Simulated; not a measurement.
**CdSe with Sb replacing Se: do the settings matter for the field gradients?**

This input was run with an electronic-structure code:

```yaml
crystal:
  lattice:
    - [8.6, 0.0, 0.0]
    - [-4.3, 7.4478184726, 0.0]
    - [0.0, 0.0, 14.04]
  atoms:
    - { symbol: Cd, position: [0.1666666666, 0.3333333334, 0.0] }
    - { symbol: Cd, position: [0.1666666666, 0.3333333334, 0.5] }
    - { symbol: Cd, position: [0.1666666666, 0.8333333334, 0.0] }
    - { symbol: Cd, position: [0.1666666666, 0.8333333334, 0.5] }
    - { symbol: Cd, position: [0.6666666666, 0.3333333334, 0.0] }
    - { symbol: Cd, position: [0.6666666666, 0.3333333334, 0.5] }
    - { symbol: Cd, position: [0.6666666666, 0.8333333334, 0.0] }
    - { symbol: Cd, position: [0.6666666666, 0.8333333334, 0.5] }
    - { symbol: Cd, position: [0.3333333334, 0.1666666666, 0.25] }
    - { symbol: Cd, position: [0.3333333334, 0.1666666666, 0.75] }
    - { symbol: Cd, position: [0.3333333334, 0.6666666666, 0.25] }
    - { symbol: Cd, position: [0.3333333334, 0.6666666666, 0.75] }
    - { symbol: Cd, position: [0.8333333334, 0.1666666666, 0.25] }
    - { symbol: Cd, position: [0.8333333334, 0.1666666666, 0.75] }
    - { symbol: Cd, position: [0.8333333334, 0.6666666666, 0.25] }
    - { symbol: Cd, position: [0.8333333334, 0.6666666666, 0.75] }
    - { symbol: Sb, position: [0.1666666666, 0.3333333334, 0.1925] }
    - { symbol: Se, position: [0.1666666666, 0.3333333334, 0.6925] }
    - { symbol: Se, position: [0.1666666666, 0.8333333334, 0.1925] }
    - { symbol: Se, position: [0.1666666666, 0.8333333334, 0.6925] }
    - { symbol: Se, position: [0.6666666666, 0.3333333334, 0.1925] }
    - { symbol: Se, position: [0.6666666666, 0.3333333334, 0.6925] }
    - { symbol: Se, position: [0.6666666666, 0.8333333334, 0.1925] }
    - { symbol: Se, position: [0.6666666666, 0.8333333334, 0.6925] }
    - { symbol: Se, position: [0.3333333334, 0.1666666666, 0.4425] }
    - { symbol: Se, position: [0.3333333334, 0.1666666666, 0.9425] }
    - { symbol: Se, position: [0.3333333334, 0.6666666666, 0.4425] }
    - { symbol: Se, position: [0.3333333334, 0.6666666666, 0.9425] }
    - { symbol: Se, position: [0.8333333334, 0.1666666666, 0.4425] }
    - { symbol: Se, position: [0.8333333334, 0.1666666666, 0.9425] }
    - { symbol: Se, position: [0.8333333334, 0.6666666666, 0.4425] }
    - { symbol: Se, position: [0.8333333334, 0.6666666666, 0.9425] }
total_charge: 0.5
kpoints:
  mp_grid: { grid: [3, 3, 2] }
scf:
  occupations: { method: fermi_dirac, width: 0.01 }
  max_iter: 75
hamiltonian:
  xc: pbe
  pseudopotentials: { kind: paw }
output:
  forces: true
  stress: true
  populations: true
  efg: { quadrupole_moments_barn: { Sb: -0.543 }, contact_densities: true }
```

It converged. Of its output the block on the nuclei alone is shown, without the SCF iterations, energies, forces and stress (one atom of each set, the first 14 sets):

```
--- PAW observables at the nuclei: V_zz in 10²¹ V/m², potentials from the cell's mean, atoms counted from 1 ---
  atom   1  Cd V_zz =    -1.681414   η = 0.0000   by run symmetry: allowed
            electrostatic potential = -7704.431319 V   contact ρ = 1035921.445564 e/Å³
  atom   2  Cd V_zz =    +2.544197   η = 0.0000   by run symmetry: allowed
            electrostatic potential = -7704.407345 V   contact ρ = 1035910.248577 e/Å³
  atom   3  Cd V_zz =    +3.466963   η = 0.0606   by run symmetry: allowed
            electrostatic potential = -7704.413127 V   contact ρ = 1035910.124507 e/Å³
  atom   4  Cd V_zz =    +2.785379   η = 0.1480   by run symmetry: allowed
            electrostatic potential = -7704.436675 V   contact ρ = 1035910.302337 e/Å³
  atom   9  Cd V_zz =    +2.377171   η = 0.9280   by run symmetry: allowed
            electrostatic potential = -7704.194416 V   contact ρ = 1035926.765458 e/Å³
  atom  10  Cd V_zz =    +3.169638   η = 0.0018   by run symmetry: allowed
            electrostatic potential = -7704.488484 V   contact ρ = 1035910.242327 e/Å³
  atom  15  Cd V_zz =    +2.189239   η = 0.0000   by run symmetry: allowed
            electrostatic potential = -7704.303594 V   contact ρ = 1035910.104359 e/Å³
  atom  16  Cd V_zz =    +3.300093   η = 0.0000   by run symmetry: allowed
            electrostatic potential = -7704.492909 V   contact ρ = 1035909.948335 e/Å³
  atom  17  Sb V_zz =   -14.156446   η = 0.0000   by run symmetry: allowed   C_q = +185.8696 MHz
            electrostatic potential = -8407.030523 V   contact ρ = 1350068.297978 e/Å³
  atom  18  Se V_zz =    -0.350290   η = 0.0000   by run symmetry: allowed
            electrostatic potential = -4710.102993 V   contact ρ = 262876.505055 e/Å³
  atom  19  Se V_zz =    +6.187325   η = 0.7544   by run symmetry: allowed
            electrostatic potential = -4709.846563 V   contact ρ = 262878.607508 e/Å³
  atom  20  Se V_zz =    +0.379367   η = 0.7213   by run symmetry: allowed
            electrostatic potential = -4710.116422 V   contact ρ = 262876.598068 e/Å³
  atom  25  Se V_zz =    +1.947288   η = 0.8806   by run symmetry: allowed
            electrostatic potential = -4710.027397 V   contact ρ = 262877.278330 e/Å³
  atom  26  Se V_zz =    -1.337963   η = 0.1819   by run symmetry: allowed
            electrostatic potential = -4710.057276 V   contact ρ = 262877.245472 e/Å³
```

Task: Can these gradients be trusted, and how do they compare with a run on standard settings?

Result: No. Against the standard input the change is `total_charge`: -1 → 0.5; `scf.max_iter`: not typed → 75. A site carries the number of its first atom; V_zz in 10²¹ V/m².

```csv
site,atom,V_zz standard,η standard,V_zz here,η here
Cd1,1,-5.02,0.00,-1.68,0.00
Cd3,3,2.39,0.14,3.47,0.06
Cd4,4,3.55,0.13,2.79,0.15
Cd9,9,-7.75,0.76,2.38,0.93
Cd10,10,2.02,0.01,3.17,0.00
Sb,17,1.36,0.00,-14.16,0.00
Se18,18,-2.21,0.00,-0.35,0.00
Se19,19,-4.34,0.25,6.19,0.75
Se20,20,-2.42,0.13,0.38,0.72
Se25,25,-4.68,0.06,1.95,0.88
Se26,26,-3.08,0.30,-1.34,0.18
Se31,31,-2.23,0.00,-0.65,0.00
```

The largest change of V_zz along a kept axis is on Sb, from 1.36 to -14.16. In per cent, |V_zz| changes by -66 to +57 on Cd, -84 to -71 on Se (all sites that start above 2, bar those whose gradient vanishes or changes sign or whose main axis turns by over 40°). On Se19, Cd4 V_xx and V_yy change places (or their axes turn by over 50°), so the two values of η hide a larger change. V_zz changes sign on Se19 (same axis), Sb (same axis). On Cd9, Se25, Se26, Se20 the largest principal value lies along another axis in the second run, so the two V_zz can't be compared directly. The table leaves out 4 of the 16 sites, with |V_zz| up to 4.01; their tensors move by 1.82 at most along any direction. The statements above cover all sites. The changed cell holds a charge of +0.5 on a uniform background, so it isn't the same centre. At these positions the changed run has forces up to 1.0 eV/Å, so its atoms aren't at their own equilibrium. SCF iterations: 13 and 18. The changed input holds a charge that the system can't hold, so its numbers aren't properties of the crystal.

On the reference run: The run isn't spin-polarised, and a state with spin may lie lower. The defect repeats with the cell of 32 atoms, so it feels its images: sites between two images don't show the values beside a lone defect, and zeros or small values of η there can come from the images' arrangement. Cd and Se carry a gradient in the pure host already, so the values there aren't the defect's effect alone. A uniform background compensates the cell's charge. The defect cell has no gap above 0.1 eV on its mesh, so the values can hang on the smearing and the k-mesh. Without spin–orbit coupling (the program notes it for Cd and Sb) the gradients can shift by some per cent, and by up to a factor of two, as the program warns. With these PAW files V_zz is typically within 2 to 3 % of all-electron values, but misses above 10 % occur on Sb. The neighbours have not yet relaxed around the defect (largest force 0.61 eV/Å), so a real crystal will differ.

Of two timed runs behind this (inputs of 32 atoms), the shorter took 2.2 min of wall time and the longer 2.6 min, on 4 threads of Arm Neoverse V1. Launch command: `dft run input.yaml --threads 4 --pin off --max-ram 8192MiB --backend cpu --events-out ev --progress --plain --runs-dir out`. The machines were shared, and the program was a development build.
